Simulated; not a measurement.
# A series in volume scale on CdTe

All results are calculated. Free energy against uniform scaling of the volume at fixed shape and fractions; periodic cell, basis, potentials, k mesh and filling as listed.

The cell before it is scaled or strained (space group Cmcm, No. 63):
```
CELL_PARAMETERS angstrom
3.06530 -3.09460 0.00000
3.06530 3.09460 0.00000
0.00000 0.00000 6.09070
ATOMIC_POSITIONS crystal
Cd 0.27703 0.72297 0.75000
Cd 0.72297 0.27703 0.25000
Te 0.76614 0.23386 0.75000
Te 0.23386 0.76614 0.25000
```

Settings of every row: functional LDA; dispersion none; potentials PAW; wave cutoff 500 eV; density cutoff 2000 eV; k mesh 6x6x4; k shift 0x0x0; occupations fermi dirac; smearing width 0.05 eV; spin none; SCF threshold exponent -10.

Limits: coarse k mesh, up to 40 meV an atom off; no spin-orbit coupling, which can matter with elements this heavy; the cell comes from a prototype or a list of computed structures and needn't be the stable phase.

| row | volume scale | V (Å³/atom) | pressure (GPa) | energy above lowest point (meV/atom) |
| --- | --- | --- | --- | --- |
| 1 | 0.9 | 25.999 | 0.23 | 0 |
| 2 | 0.925 | 26.721 | -1.39 | 2.7 |
| 3 | 0.95 | 27.443 | -2.76 | 12.1 |
| 4 | 0.975 | 28.166 | ? | ? |
| 5 | 1 | 28.888 | -4.88 | 47.2 |
| 6 | 1.025 | 29.61 | -5.68 | 71 |
| 7 | 1.05 | 30.332 | -6.36 | 98.2 |
| 8 | 1.075 | 31.054 | -6.94 | 128.2 |
| 9 | 1.1 | 31.777 | -7.43 | 160.6 |

Question: what pressure and energy above lowest point should row 4 give?

Worked fit of pressure. Take u = (V_r/V)^(2/3) − 1 with V_r = 29.249 Å³ an atom, which is twice the finite (Eulerian) strain; such expansions in the strain, on which the Birch-Murnaghan equation of state is built, carry the rest volume and the bulk modulus. The shown rows have u = 0.08169, 0.06212, 0.04341, 0.00831, -0.00814, -0.02395, -0.03914, -0.05377. Least squares give pressure = −5.295 + 49.16 × u + 196.2 × u² + 369 × u³ GPa; a parabola predicts inner rows, each left out in turn, worse (root mean square 0.029 against 0.0065 GPa). The rows lie off it by 0.00, 0.01, 0.00, -0.01, 0.00, 0.00, 0.00, 0.00. The pressure vanishes at u = 0.0791, or V = 26.09 Å³ an atom, and there the bulk modulus at fixed shape and fractions is B = −V dP/dV = (2/3)(1 + u) dP/du = 62.7 GPa. Letting shape and atoms relax would as a rule lower it, by much in layered, chain or molecular crystals. The withheld row has u = 0.02547, so the fit gives −5.295 + 49.16 × (0.02547) + 196.2 × (0.02547)² + 369 × (0.02547)³ = -3.91 GPa.

The calculation gave -3.92 GPa. The fit lies 0.01 GPa (0.13 % of the column's range) above it, one unit of the last digit.

Worked fit of energy above lowest point. Take u = (V_r/V)^(2/3) − 1 with V_r = 29.249 Å³ an atom, which is twice the finite (Eulerian) strain; such expansions in the strain, on which the Birch-Murnaghan equation of state is built, carry the rest volume and the bulk modulus. The shown rows have u = 0.08169, 0.06212, 0.04341, 0.00831, -0.00814, -0.02395, -0.03914, -0.05377. Least squares give energy above lowest point = 58.62 − 1452.1 × u + 8550 × u² + 5385 × u³ meV/atom; a parabola predicts inner rows, each left out in turn, worse (root mean square 0.42 against 0.051 meV/atom). The rows lie off it by 0.0, 0.0, 0.0, 0.1, 0.0, 0.0, 0.0, 0.0. Its lowest point lies at u = 0.0790, or V = 26.1 Å³ an atom, and the curvature there gives the bulk modulus at fixed shape and fractions, B = (4/9)(1 + u)² E″(u)/V = 62.4 GPa. Letting shape and atoms relax would as a rule lower it, by much in layered, chain or molecular crystals. The withheld row has u = 0.02547, so the fit gives 58.62 − 1452.1 × (0.02547) + 8550 × (0.02547)² + 5385 × (0.02547)³ = 27.3 meV/atom.

The calculation gave 27.3 meV/atom. The fit meets it to the printed digit.

Run times: 9 timed runs behind this (inputs of 4 atoms) needed 6.8 to 8.5 s of wall time each (median 7.5 s), on one thread of Intel Xeon at 2.3 GHz. The hosts were shared, and the program was a development build.
